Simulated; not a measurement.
# MnSe: strain energy, fitted

MnSe, F-43m, a = 5.811 Å. This isn't the usual stable structure of the compound. The program: PBEsol, PAW, 420 eV, Γ-centred 12×12×10 mesh on 4 atoms, Gaussian smearing 0.10 eV; collinear spin, largest moment 4.2 μB. Series: equal strain along all axes, cell held, atoms fixed by symmetry; x is the strain in per cent. y is the free energy over the unstrained cell, V0 = 24.532 Å³/atom.

```
x (%) y (meV/atom)
 -4.5             ?
 -3.0         23.23
 -1.5          5.81
  0.0          0.00
  1.5          6.45
  3.0         25.96
  4.5         58.54
```

**Question.** Fit y = c2 x² + c3 x³ to the other rows, turn c2 into a modulus, and predict the missing energy.

**Answer.** Least squares on the rows shown. y = 2.7132 x² + 0.041258 x³. In eV per unit strain² c2 is 27.13; the stiffness is B for this strain (E = 9/2 B V0 ε², shape held): 2 × 27.13 × 160.2 / (9 × 24.532) = 39 GPa. At x = -4.5 the fit asked for gives 51.18 meV/atom. The run gave 53.37 meV/atom, so the fit is 2.19 meV/atom too low, 3.7 % of the span of the series, against an rms of 0.24 meV/atom on the fitted rows. The row lies outside the fitted range. With a term in x⁴ added, a fit to the same known rows predicts 49.36 meV/atom, further off still. The records add, with no proof that it causes the miss: the moment goes from 9.13 to 8.72 μB between the run one row down and this one.

The state reached may not be the lowest one. The program reads another magnetic order as possibly lower. Moments started parallel, and an antiferromagnetic order may lie lower.

Cost: 7 of the runs behind this (PBEsol single point; inputs of 4 atoms) needed 2.7 to 3.7 min of wall time each (median 2.8 min), on one thread of Arm Neoverse V1 or Arm Neoverse V2. Launch command: `dft run input.yaml --threads 1 --pin off --max-ram 2560MiB --backend cpu --events-out ev --progress --plain --runs-dir out`. The hosts were shared, and the program was a development build.
